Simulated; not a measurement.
input.yaml:

```yaml
crystal:
  lattice:
    - [4.203560594, 0.0, 0.0]
    - [0.0, 4.203560594, 0.0]
    - [0.0, 0.0, 4.203560594]
  atoms:
    - { symbol: In, position: [0.0, 0.0, 0.0] }
    - { symbol: Ag, position: [0.0, 0.5, 0.5] }
    - { symbol: Ag, position: [0.5, 0.0, 0.5] }
    - { symbol: Ag, position: [0.5, 0.5, 0.0] }
basis:
  ecutwfc: 420
  ecutrho_ratio: 4
kpoints:
  mp_grid: { grid: [8, 8, 8] }
hamiltonian:
  xc: pbe
scf:
  occupations: { method: gaussian, width: 0.05 }
output:
  forces: true
  stress: true
  eigenvalues: true
```

Launched as:
```sh
dft run input.yaml --threads 4 --pin off --max-ram 7168MiB --backend cpu --events-out ev --progress --plain --runs-dir out
```

The chain of runs began from a cell as deposited in COD, expanded in volume.

Task: About how long does the run take on 4 threads of Arm Neoverse V2 (shared host), and how much memory does it need?

Result: About 1.1 s, with a peak of 0.42 GiB.

Output, machine lines left out:

```
Pseudopotentials: kind: paw
Pseudopotential: In, paw, valence charge 13, recommended cutoff 420 eV (normal), In.paw
Pseudopotential: Ag, paw, valence charge 19, recommended cutoff 420 eV (normal), Ag.paw
Crystal: 4 atoms, lattice volume = 74.277 Å³
Basis set: ecut = 420 eV, 1419 PW (Γ), exchange–correlation on 60×60×60 points (8 copies of the dense FFT grid, shifted against one another)
Bands: 42, of which v1, the nominal top of the filled ones, is band 35 counted from 1 (34 counted from 0)
Symmetry: 48 space group operations
Space group: Pm-3m (ITA 221), of the structure as read, at distance tolerance 4.2e-5 Å
k-points: 35 of 512
Initial density: superposition of atomic densities (neutral atoms: chi_scale 0, normalization atom), corrected by the library's trained network
Initial wavefunctions: pseudopotential atomic-orbital guess
Functional: x = pbe(κ = 0.804, μ = 0.21951), c = pbe(β = 0.06672)
```

SCF trace (energy estimate counted from the last row):
| iteration | ΔE (eV) | density residual (eV) |
| --- | --- | --- |
| 1 | 7.3e-04 | 2.26e-3 |
| 2 | -5.3e-05 | 6.41e-4 |
| 3 | 4.0e-05 | 7.48e-5 |
| 4 | 0.000 | 1.54e-6 |
| 5 | 0.000 | 1.59e-7 |
| 6 | 0.000 | 7.26e-9 |

```
SCF 1 converged in 6 iterations: F = -28369.636082 eV  dr2 = 7.26e-9
SCF converged after 6 iterations
Free energy (F): -28369.636082 eV
E sigma→0 (E₀):  -28369.634766 eV
Entropy (-TS):   -0.002633 eV (-0.658 meV/atom)
Fermi energy:    15.907500 eV
--- Per-component energies (eV) ---
  E_band       = -759.060214
  E_kinetic    = 1824.441557
  E_local      = -8042.730447  (includes V_loc(G=0)·N_el)
  E_nonlocal   = 606.142466
  E_hartree    = 3597.293054
  E_xc         = -770.425667
  E_vxc        = -804.800382  (∫ρ·V_xc dr)
  E_paw        = -15860.264413  (= ΣΔE_a)
  E_vpaw       = -1536.698637  (= ΣTr[D̂ρ^β])
  E_aug_tail   = 0.000960  (compensation charges beyond the density's cutoff)
  E_ewald      = -9724.090959
  E_smearing   = -0.002633  (= −TS)
--- Forces (eV/Å), atoms counted from 1 ---
  atom   1  In     0.00000000     0.00000000     0.00000000
  atom   2  Ag     0.00000000     0.00000000     0.00000000
  atom   3  Ag     0.00000000     0.00000000     0.00000000
  atom   4  Ag     0.00000000     0.00000000     0.00000000
--- Stress (GPa, compression-positive) ---
        1.740474       0.000000       0.000000
        0.000000       1.740474       0.000000
        0.000000       0.000000       1.740474
  P = ⅓ Tr σ = 1.7405 GPa (17.405 kbar)
```

In short (PBE): pressure 1.7 GPa, gap on the mesh zero (metallic).
